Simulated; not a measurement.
Write the native input for the program that does the following.

```
Task                : atomic charges
Functional          : PBE
Potentials or basis : built-in PAW earlier set
Cutoff              : 640 eV
Density cutoff      : 2560 eV
k mesh              : 6 × 6 × 6
Occupations         : tetrahedron
Spin                : no spin polarisation
Hubbard terms       : La f U = 4 eV
Hubbard projectors  : all-electron-atomic
Double counting     : fll
```

LaAs:

```
La As
1.0
    -0.03276    3.10327    3.02696
     3.12974    0.01239    2.98182
     3.13631    3.06469    0.00582
La As
1 1
Cartesian
  3.1166 3.0902 3.0073
  0.0000 0.0000 0.0000
```

The cell isn't the ideal one: cell strained at random at fixed volume.

These files were run (other wordings do the same):

input.yaml

```yaml
crystal:
  lattice:
    - [-0.032757, 3.103267, 3.026963]
    - [3.129744, 0.012386, 2.98182]
    - [3.136312, 3.064692, 0.005818]
  atoms:
    - { symbol: La, position: [0.5, 0.5, 0.5] }
    - { symbol: As, position: [0.0, 0.0, 0.0] }
hamiltonian:
  xc: pbe
  pseudopotentials: { kind: paw, level: accurate }
  hubbard:
    sites: [{ species: La, l: f, u_eff: 4.0 }]
    projectors: all-electron-atomic
    double_counting: fll
kpoints:
  mp_grid: { grid: [6, 6, 6] }
scf:
  occupations: { method: tetrahedron }
output:
  forces: true
  stress: true
  bader: true
  populations: true
  write_density: true
  write_potential: true
  elf: true
  volumetric_format: npy
```

Potentials or basis: built-in PAW earlier set.

Launch:

```bash
$ dft run input.yaml --threads 2 --pin off --max-ram 5120MiB --backend cpu --events-out ev --progress --plain --runs-dir out
```

It gave:

| Property | Result |
| --- | --- |
| Pressure | 2.9 GPa |
| Band gap on the k mesh | none (metal or under the smearing width) |
| Bader charges | La +1.57; As -1.57 e |

Caveat: the magnetic or orbital state may not be the lowest; U without spin polarisation on a metal has little footing; the U is typed as a test and isn't derived for this compound; with tetrahedron occupations forces and stress needn't match the slope of the energy.

It took 18 s on 2 threads of Arm Neoverse V1, with other jobs on the host, peak memory 0.74 GiB.
